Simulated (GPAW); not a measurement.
# KNbO3 (P4mm) in GPAW: equation of state

Aim: energy against volume of KNbO3 in PBE, for its equilibrium volume and stiffness.

Program: GPAW 26.7.0. These are calculated values, not measurements. Logs are shortened: lines on timing, memory, paths and dates and some standing lists are left out, and cuts for length are marked. The log counts tension as positive stress, the text compression.

## (1) Starting point

Symmetry: P4mm, No. 99, tetragonal system. The conventional cell has a = 3.996 Å, b = 3.996 Å, c = 4.063 Å, α = 90.00°, β = 90.00°, γ = 90.00°. Around Nb (site symmetry 4mm) lie 5 O at 1.85 to 2.00 Å. Around K (site symmetry 4mm) lie 12 O at 2.79 to 2.91 Å. O (site symmetry 2mm) is surrounded by 2 Nb at 2.00 Å. O (site symmetry 4mm) has 1 Nb at 1.85 Å as nearest neighbours.

Measurements of this composition are mostly on another form, of space group No. 38.

## (2) Equation of state, PBE

run.py reads:

```python
from ase.eos import EquationOfState
from ase.io import Trajectory, read
from ase.units import GPa
from gpaw import GPAW, PW

atoms = read('POSCAR')

traj = Trajectory('eos.traj', 'w')
volumes, energies = [], []
for x in [0.94, 0.96, 0.98, 1.0, 1.02, 1.04, 1.06]:
    a = atoms.copy()
    a.set_cell(atoms.cell * x**(1 / 3), scale_atoms=True)
    calc = GPAW(mode=PW(800),
                xc='PBE',
                kpts={'size': (7, 7, 7), 'gamma': True},
                occupations={'name': 'fermi-dirac', 'width': 0.05},
                nbands=36,
                convergence={'density': 1e-05, 'energy': 1e-05},
                maxiter=150,
                txt=f'eos-{x:.2f}.txt')
    a.calc = calc
    energies.append(a.get_potential_energy(force_consistent=True))
    volumes.append(a.get_volume())
    p = -a.get_stress()[:3].mean() / GPa
    calc.write(f'eos-{x:.2f}.gpw')
    traj.write(a)
    print(f'{x:.2f} {volumes[-1]:10.4f} A^3 {energies[-1]:14.6f} eV {p:9.3f} GPa', flush=True)

v0, e0, B = EquationOfState(volumes, energies, eos='birchmurnaghan').fit()
print(f'V0 = {v0:.4f} A^3, E0 = {e0:.6f} eV, B0 = {B / GPa:.2f} GPa')
```

POSCAR reads:

```
KNbO3
1.0
    3.9960000000      0.0000000000      0.0000000000
    0.0000000000      3.9960000000      0.0000000000
    0.0000000000      0.0000000000      4.0630000000
Nb K O
1 1 3
Direct
    0.5000000000      0.5000000000      0.5000000000
    0.0000000000      0.0000000000      0.0180000000
    0.0000000000      0.5000000000      0.5400000000
    0.5000000000      0.0000000000      0.5400000000
    0.5000000000      0.5000000000      0.0440000000
```

Potentials or basis: GPAW PAW data sets (gpaw-data 1.2.1), pw.

Launch:

```
$ OMP_NUM_THREADS=1 python run.py
```

Output:

```text
__  _  _
 | _ |_)|_||  |
 |__||  | ||/\| - 26.7.0

Input parameters:
  mode=PW(ecut=800.0),
  convergence={'density': 1e-05, 'energy': 1e-05},
  kpts=MonkhorstPack(size=(7, 7, 7), gamma=True),
  maxiter=150,
  nbands=36,
  occupations=Occupations(name='fermi-dirac', width=0.05),
  xc=XC(name='PBE')

Diagonalizing LCAO Hamiltonian
Converting LCAO to pw mode
   .---------.
  /|         |
 * |         |
 |O|         |
 | |  ONb    |
 | .---------.
 |/    O    /
 K---------*

Atoms  # Å, Bohr magnetons
|   | symbol |        x |        y |        z |    initial magnetic moments |
|---|--------|----------|----------|----------|-----------------------------|
| 0 |     Nb | 1.957213 | 1.957213 | 1.990029 | ( 0.0000,  0.0000,  0.0000) |
| 1 |      K | 0.000000 | 0.000000 | 0.071641 | ( 0.0000,  0.0000,  0.0000) |
| 2 |      O | 0.000000 | 1.957213 | 2.149232 | ( 0.0000,  0.0000,  0.0000) |
| 3 |      O | 1.957213 | 0.000000 | 2.149232 | ( 0.0000,  0.0000,  0.0000) |
| 4 |      O | 1.957213 | 1.957213 | 0.175123 | ( 0.0000,  0.0000,  0.0000) |

Unit cell  # Å
| periodic |        x |        y |        z |  lengths |    angles |
|----------|----------|----------|----------|----------|-----------|
|      yes | 3.914426 | 0.000000 | 0.000000 | 3.914426 | 90.000000 |
|      yes | 0.000000 | 3.914426 | 0.000000 | 3.914426 | 90.000000 |
|      yes | 0.000000 | 0.000000 | 3.980058 | 3.980058 | 90.000000 |

Number of symmetries: 8
Symmetry operations  # r_c * U_cc + t_c -> r_c
|   | kind |            matrix            |
|---|------|------------------------------|
| 0 |  E   |  1, 0, 0,  0, 1, 0,  0, 0, 1 |
| 1 |  σ   |  1, 0, 0,  0,-1, 0,  0, 0, 1 |
| 2 |  σ   |  0, 1, 0,  1, 0, 0,  0, 0, 1 |
| 3 |  C4  |  0, 1, 0, -1, 0, 0,  0, 0, 1 |
| 4 |  C4  |  0,-1, 0,  1, 0, 0,  0, 0, 1 |
| 5 |  σ   |  0,-1, 0, -1, 0, 0,  0, 0, 1 |
| 6 |  σ   | -1, 0, 0,  0, 1, 0,  0, 0, 1 |
| 7 |  C2  | -1, 0, 0,  0,-1, 0,  0, 0, 1 |

BZ-sampling:
  Number of BZ points: 343
  Number of IBZ points: 40

  Monkhorst-Pack size: [7, 7, 7]
  Monkhorst-Pack shift: [0, 0, 0]

K-points  # in reciprocal-cell coordinates
|     |                                coordinates |     weight |
|-----|--------------------------------------------|------------|
|   0 | (  0.00000000,   0.00000000,   0.00000000) | 0.00291545 |
|   1 | (  0.00000000,   0.00000000,   0.14285714) | 0.00583090 |
|   2 | (  0.00000000,   0.00000000,   0.28571429) | 0.00583090 |
|   3 | (  0.00000000,   0.00000000,   0.42857143) | 0.00583090 |
|   4 | (  0.14285714,   0.00000000,   0.00000000) | 0.01166181 |
|   5 | (  0.14285714,   0.00000000,   0.14285714) | 0.02332362 |
|   6 | (  0.14285714,   0.00000000,   0.28571429) | 0.02332362 |
|   7 | (  0.14285714,   0.00000000,   0.42857143) | 0.02332362 |
|   8 | (  0.14285714,   0.14285714,   0.00000000) | 0.01166181 |
|   9 | (  0.14285714,   0.14285714,   0.14285714) | 0.02332362 |
| ... |                                            |            |
|  39 | (  0.42857143,   0.42857143,   0.42857143) | 0.02332362 |

Plane wave coefficients: 3152
Cutoff: 800.0 eV

Spin-components: 1 (collinear spins)
Bands:           36
Projectors:      26
Spin-degeneracy: 2
Datatype:        complex128

Parallelization:
  kpt:    1
  domain: 1
  band:   1

Density:
  Valence electrons: 40.0
  Components: 1
  Grid points: [27 27 27]
  Charge: 0.0  # |e|

Potential:
  Grid points: [27 27 27]

species:
  Nb:
    name:    Niobium
    Z:       41.0
    valence: 13
    core:    28
    charge:  0.0  # [|e|]
    compensation charges:
      type: gauss
      rc: 0.40  # [Å]
      lmax: 2
    cutoffs:
      filter: 2.35  # [Å]
      core: 1.51  # [Å]
    projectors
    | kind |    occ | energy [eV] | rcut [Å] |
    |------|--------|-------------|----------|
    |   4s |  2.000 |     -58.361 |    1.323 |
    |   5s |  1.000 |      -3.980 |    1.323 |
    |   4p |  6.000 |     -34.526 |    1.323 |
    |   5p |  0.000 |      -1.111 |    1.323 |
    |   4d |  4.000 |      -3.041 |    1.244 |
    |    d |        |      24.171 |    1.244 |

    Using partial waves for Nb as LCAO basis

  K:
    name:    Potassium
    Z:       19.0
    valence: 9
    core:    10
    charge:  0.0  # [|e|]
    compensation charges:
      type: gauss
      rc: 0.35  # [Å]
      lmax: 2
    cutoffs:
      filter: 1.91  # [Å]
      core: 1.27  # [Å]
    projectors
    | kind |    occ | energy [eV] | rcut [Å] |
    |------|--------|-------------|----------|
    |   3s |  2.000 |     -35.338 |    1.122 |
    |   4s |  1.000 |      -2.319 |    1.122 |
    |   3p |  6.000 |     -18.813 |    1.106 |
    |    p |        |       8.398 |    1.106 |
    |    d |        |       0.000 |    0.937 |

    Using partial waves for K as LCAO basis

  O:
    name:    Oxygen
    Z:       8.0
    valence: 6
    core:    2
    charge:  0.0  # [|e|]
    compensation charges:
      type: gauss
      rc: 0.21  # [Å]
      lmax: 2
    cutoffs:
      filter: 1.17  # [Å]
      core: 0.83  # [Å]
    projectors
    | kind |    occ | energy [eV] | rcut [Å] |
    |------|--------|-------------|----------|
    |   2s |  2.000 |     -23.961 |    0.688 |
    |   2p |  4.000 |      -9.029 |    0.598 |
    |    s |        |       3.251 |    0.688 |
    |    p |        |      18.182 |    0.598 |
    |    d |        |       0.000 |    0.619 |

    Using partial waves for O as LCAO basis

Reference energy: -126410.957911  # eV

eigensolver:
  PPCG
  Converge bands: occupied
  niter=2

density mixing:
  MSR1-Mixer
  Pratt-step length: 0.05
  Maximum mixing coefficient: 0.75
  Old densities: 10
  SVD Regularization: 0.005
  Good broyden scale: 1.0
  Trust region scale: 1.0
  Backstep threshold: 4.0
  History deletion threshold: 6.0
  Fourier metric: weight=20.0, sigma=0.015

occupation numbers:
  Fermi-Dirac:
    width: 0.0500  # eV

poisson solver:
  ecut: 6400.0  # eV

xc functional:
  name: PBE with 2 nearest neighbor stencil

convergence criteria:
- Maximum integral of absolute [dens]ity change: 1e-05 electrons / valence electron
- Maximum [total energy] change in last 3 cyles: 1e-05 eV / valence electron
- Maximum integral of absolute [eigenst]ate change: 4e-08 eV^2 / valence electron
maximum number of iterations: 150

SCF iterations
|iter     | |      energy | eigst |  dens |
|---------|-|-------------|-------|-------|
|iter:   1| |  -47.952529 | +0.26 |       |
|iter:   2| |  -45.596787 | -1.58 | -0.82 |
|iter:   3| |  -39.864518 | -0.60 | -0.88 |
|iter:   4| |  -39.752148 | -2.21 | -1.49 |
|iter:   5| |  -39.758083 | -2.64 | -1.72 |
|iter:   6| |  -39.747557 | -3.60 | -2.29 |
|iter:   7| |  -39.746662 | -4.58 | -2.76 |
|iter:   8| |  -39.746692 | -5.29 | -3.09 |
|iter:   9| |  -39.746699c| -6.61 | -3.59 |
|iter:  10| |  -39.746700c| -7.02 | -4.03 |
|iter:  11| |  -39.746700c| -7.63c| -4.83 |
|iter:  12| |  -39.746700c| -8.45c| -5.52c|

Converged in 12 steps
Energy contributions relative to reference atoms: (reference = -126410.957911)

Energy contributions:
  Kinetic:          44.199476
  Coulomb:         -49.312154
  Zero:             -0.464826
  External:          0.000000
  Xc:              -34.169196
  Entropy:          -0.000000
  Spinorbit:         0.000000
  ----------------------------
  Free energy:     -39.746700
  Extrapolated:    -39.746700

dipole moment: (-25.221219, -25.221219, -20.371985)  # |e|*Ang

Fermi level: 6.621
Eigenvalues  # (at kpt = [0.000, 0.000, 0.000])
| band index |      eig [eV] | occ [0-2] |
|------------|---------------|-----------|
|          0 |       -48.890 |     2.000 |
|        ... |               |           |
|         12 |         3.505 |     2.000 |
|         13 |         3.505 |     2.000 |
|         14 |         4.053 |     2.000 |
|         15 |         4.053 |     2.000 |
|         16 |         4.486 |     2.000 |
|         17 |         4.710 |     2.000 |
[... 8 lines left out ...]
|         26 |        13.666 |     0.000 |
|         27 |        13.799 |     0.000 |
|        ... |               |           |
|         35 |        25.732 |     0.000 |

Gap: 1.792 eV
Transition (v -> c):
  (s=0, k=39, n=19, [0.43, 0.43, 0.43]) -> (s=0, k=0, n=20, [0.00, 0.00, 0.00])
Direct/indirect transitions are different
Direct gap: 2.559 eV
Transition at: (s=0, k=1, n=19, [0.00, 0.00, 0.14])

Stress tensor  # eV/Ang^3
|         x |         y |         z |
|-----------|-----------|-----------|
| -0.086745 |  0.000000 |  0.000000 |
|  0.000000 | -0.086745 |  0.000000 |
|  0.000000 |  0.000000 | -0.101242 |

# Writing to eos-0.94.gpw (mode='')
```

Wall time 9.1 min (1 thread of Intel Xeon Platinum 8488C (Sapphire Rapids), shared host); peak memory 0.64 GiB.

What came out:

| Property | Result |
| --- | --- |
| Equilibrium volume | 13.14 Å³/atom |
| Bulk modulus at fixed shape and positions | 170 GPa |
| Pressure derivative of the bulk modulus | 4.4 |

Energy against volume, from the lowest point:
```tsv
volume (Å³/atom)	energy (meV/atom)
12.197	40.23
12.457	20.09
12.716	7.15
12.976	0.67
13.235	0.00
13.495	4.54
13.754	13.78
```

Caveat: the cell was scaled at fixed shape and fractional positions, which overstates the stiffness of a crystal with free parameters, most of all of layers and chains.
